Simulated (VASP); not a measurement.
Write the native input for VASP 6.6.1 that does the following.

```yaml
Task: single point
Functional: LDA
Potentials_or_basis: VASP PAW LDA potentials, release 64 (Hf_pv, S)
Cutoff: 520 eV
k_mesh: 6 × 8 × 4
Occupations: gaussian, width 0.01 eV
Spin: no spin polarisation
Dipole_correction: no
Further_INCAR_settings: ALGO = Fast; EDIFF = 1e-06; NBANDS = 38
```

The structure of HfS3 lies in POSCAR:

```
HfS3
1.0
    4.9040640083      0.0000000000      0.0221930106
    0.0000000000      3.5054670048      0.0000000000
   -1.1121578978      0.0000000000      8.4590179105
Hf S
2 6
Direct
    0.2850650416      0.7500000000      0.6616363507
    0.7149349584      0.2500000000      0.3383636493
    0.8809647809      0.7500000000      0.1545895161
    0.1190352191      0.2500000000      0.8454104839
    0.2372349316      0.2500000000      0.4433038731
    0.7627650684      0.7500000000      0.5566961269
    0.5429238035      0.2500000000      0.8367981507
    0.4570761965      0.7500000000      0.1632018493
```

The cell is a database's computed one.

These files were run (other wordings do the same):

INCAR

```
SYSTEM = HfS3
  ALGO = Fast
  EDIFF = 1E-6
  ENCUT = 520
  GGA = CA
  ISIF = 2
  ISMEAR = 0
  LASPH = .TRUE.
  LCHARG = .FALSE.
  LREAL = .FALSE.
  LWAVE = .FALSE.
  NBANDS = 38
  NELM = 100
  PREC = Accurate
  SIGMA = 0.01
```

KPOINTS

```
k-points
0
G
  6 8 4
  0 0 0
```

Potentials or basis: VASP PAW LDA potentials, release 64 (Hf_pv, S).

Launch:

```bash
$ cat potpaw_LDA.64/Hf_pv/POTCAR potpaw_LDA.64/S/POTCAR > POTCAR
$ mpirun -np 1 vasp_std > vasp.out
```

It gave:

* Pressure: 2.5 GPa
* Largest force: 0.143 eV/Å
* Band gap on the k mesh: 0.63 eV, indirect (least direct gap 0.76 eV)

Caveat: spin-orbit coupling is left out, which moves the levels of the heavy elements.

It took 4.1 min on 1 thread of Intel(R) Xeon(R) Platinum 8488C (Sapphire Rapids) (shared host), peak memory 0.39 GiB.
